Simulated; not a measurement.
# HfC: equation of state with r2SCAN

The system is HfC.

```
Hf C
1.0
     0.00000    2.32500    2.32500
     2.32500    0.00000    2.32500
     2.32500    2.32500    0.00000
Hf C
1 1
Direct
  0.50000 0.50000 0.50000
  0.00000 0.00000 0.00000
```

```yaml
Program: an electronic-structure code
Task: equation of state
Functional: r2SCAN
Potentials_or_basis: all-electron LAPW, scalar-relativistic
Basis_error_allowed: 0.001 eV/atom
k_mesh: 10 × 10 × 10
Occupations: fermi-dirac, width 0.05 eV
Spin: no spin polarisation
```

```json
{
  "Equilibrium volume": "12.50 Å³/atom",
  "Bulk modulus": "245 GPa",
  "Pressure derivative of the bulk modulus": "3.9"
}
```

Energy against volume, from the lowest point:
| volume (Å³/atom) | energy (meV/atom) |
| --- | --- |
| 11.814 | 30.98 |
| 12.065 | 11.79 |
| 12.317 | 1.75 |
| 12.568 | 0.00 |
| 12.819 | 5.77 |
| 13.071 | 18.36 |
| 13.322 | 37.11 |

All runs of the series together: 100 s on 1 thread of Arm Neoverse V2, on a shared host.

Spin-orbit coupling is left out, which matters for the levels of Hf.
